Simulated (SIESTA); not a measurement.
Runs of SIESTA 5.4.2 on Fe2O3 (Hematite). Symmetry: R-3c, No. 167, trigonal system. The conventional cell has a = 5.038 Å, b = 5.038 Å, c = 13.772 Å, α = 90.00°, β = 90.00°, γ = 120.00°. Fe (site symmetry 3) is surrounded by 6 O at 1.95 to 2.12 Å. O (site symmetry 2) is surrounded by 4 Fe at 1.95 to 2.12 Å. 

| level | potentials or basis | energy shift | gap on the mesh (eV) | pressure (GPa) | moment (μB) | largest force (eV/Å) |
| --- | --- | --- | --- | --- | --- | --- |
| PW86PBE | PseudoDojo 0.4 standard (PBE files), DZP (energy shift 0.002 Ry) | 0.002 Ry | none | 9.2 | 16.17 | 0.50 |
| PW91 | PseudoDojo 0.4 standard (PBE files), DZP (energy shift 0.002 Ry) | 0.002 Ry | none | 1.6 | 15.84 | 0.58 |
| BLYP | PseudoDojo 0.4 standard (PBE files), DZP (energy shift 0.002 Ry) | 0.002 Ry | none | (b) | (a) | 0.77 |
| PBE | SG15 1.2 (PBE files) or PseudoDojo by element, DZP (energy shift 0.002 Ry) | 0.002 Ry | none | 0.2 | 14.75 | 0.66 |
| PBEGcGxHEG | PseudoDojo 0.4 standard (PBE files), DZP (energy shift 0.002 Ry) | 0.002 Ry | none | -11.1 | 14.74 | 0.78 |
| PBE | PseudoDojo 0.4 standard (PBE files), TZDP (energy shift 0.002 Ry) | 0.002 Ry | none | 1.3 | 15.84 | 0.71 |
| PBE | PseudoDojo 0.4 standard (PBE files), TZP (energy shift 0.01 Ry) | 0.01 Ry | none | -1.1 | 16.07 | 0.54 |
| PBEsol | PseudoDojo 0.4 standard (PBEsol files), DZP (energy shift 0.002 Ry) | 0.002 Ry | none | -8.9 | 14.60 | 0.78 |

Alike in all rows: task band structure; spin collinear, ferromagnetic start; cell as given; k mesh 5 × 5 × 5; smearing fermi-dirac 0.05 eV; grid cutoff 800 Ry.

Q: Estimate the missing entries.

A: (a) 13.98; (b) 4.3.

Caveats: semicore shells carry a single zeta, which can move pressures by several GPa and volumes by a few percent; the basis of atomic orbitals isn't converged, which shifts pressures, moduli and gaps; semilocal functionals often make such compounds metallic where correlation or magnetic order opens a gap, which also shifts bond lengths; only a ferromagnetic start was run, and an antiferromagnetic order may lie lower in energy; the potentials were made for another functional, which shifts forces and pressure (some runs).

A k mesh can miss the band edges.

A gap of «none» marks a metal or a gap under the smearing width.

Not every run made on this cell is shown here.

Wall-clock times with 10 atoms in the input: PBE band structure (3 runs), 4.7 to 13 min each; PBEGcGxHEG band structure, 5.9 min; BLYP band structure, 5.9 min; PW91 band structure, 7 min; PW86PBE band structure, 7.3 min; PBEsol band structure, 8.6 min. They ran on one thread of various Arm Neoverse and Intel Xeon processors. Launch command of the longest: `siesta < Fe2O3.fdf > Fe2O3.out 2>&1`. The times give a sense of scale, and aren't a controlled comparison. The hosts were shared with other jobs.
